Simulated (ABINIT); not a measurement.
The system is P.

```
P
1.0
     1.64774   -5.46504    0.00000
     1.64774    5.46504    0.00000
     0.00000    0.00000    4.54364
P
4
Direct
  0.90414 0.09586 0.58882
  0.09586 0.90414 0.41118
  0.59586 0.40414 0.08882
  0.40414 0.59586 0.91118
```

* Program: ABINIT 10.8.3 (patched build)
* Task: relaxation of cell and atoms
* Functional: LDA
* Potentials or basis: PseudoDojo NC SR LDA v0.4.1 standard
* Cutoff: 490 eV
* k mesh: 6 × 6 × 4
* Occupations: fermi-dirac, width 0.05 eV
* Spin: no spin polarisation

At the start: pressure -2.2 GPa; volume 20.46 Å³/atom.

Q: Where does the relaxation end?

A: Over 24 steps the energy falls by 39.4 meV/atom and the volume is 17.04 Å³/atom (-16.7 %); space group Cmce (No. 64, to 0.05 Å).

Step by step:
| step | energy change (eV) | largest force (eV/Å) | pressure (GPa) | volume (Å³) |
| --- | --- | --- | --- | --- |
| 1 | 0.0000 | 0.1861 | -2.22 | 81.83 |
| 2 | -0.0090 | 0.1944 | -1.91 | 81.28 |
| 3 | -0.0252 | 0.4151 | -1.29 | 73.66 |
| 4 | -0.0733 | 0.2935 | 0.73 | 73.66 |
| 5 | -0.0858 | 0.0900 | -0.05 | 74.32 |
| 6 | -0.1010 | 0.0527 | -0.34 | 74.08 |
| 7 | -0.1366 | 0.2138 | -0.47 | 71.25 |
| 8 | -0.1492 | 0.0935 | -0.58 | 69.14 |
| 9 | -0.1514 | 0.1153 | 0.65 | 68.45 |
| 10 | -0.1530 | 0.0451 | 0.30 | 68.65 |
| 11 | -0.1547 | 0.0138 | 0.22 | 68.43 |
| 12 | -0.1558 | 0.0295 | 0.22 | 68.27 |
| 13 | -0.1561 | 0.1150 | -0.35 | 68.08 |
| 14 | -0.1576 | 0.0120 | 0.00 | 68.04 |
| 15 | -0.1576 | 0.0065 | 0.01 | 68.09 |
| 16 | -0.1576 | 0.0188 | 0.11 | 68.10 |
| 17 | -0.1576 | 0.0040 | 0.01 | 68.09 |
| 18 | -0.1576 | 0.0030 | 0.02 | 68.10 |
| 19 | -0.1576 | 0.0018 | 0.03 | 68.12 |
| 20 | -0.1576 | 0.0020 | 0.02 | 68.14 |
| 21 | -0.1576 | 0.0060 | -0.02 | 68.19 |
| 22 | -0.1576 | 0.0014 | 0.01 | 68.16 |
| 23 | -0.1576 | 0.0011 | 0.01 | 68.17 |
| 24 | -0.1576 | 0.0001 | 0.00 | 68.18 |

Final structure:
```xyz
4
Lattice="1.6735 -5.0359 0.0000 1.6735 5.0359 0.0000 0.0000 0.0000 4.0448" Properties=species:S:1:pos:R:3 pbc="T T T"
P     1.6735   -3.9536    2.2979
P     1.6735    3.9536    1.7469
P     1.6735   -1.0823    0.2755
P     1.6735    1.0823    3.7693
```

Caveat: the volume moved by over 15 %.

The LDA cell relaxation behind this (4 atoms in its input) took 17 min on one thread of Arm Neoverse V1. The command was `abinit run.abi > log 2>&1`. The host was shared with other jobs, which can slow a run.
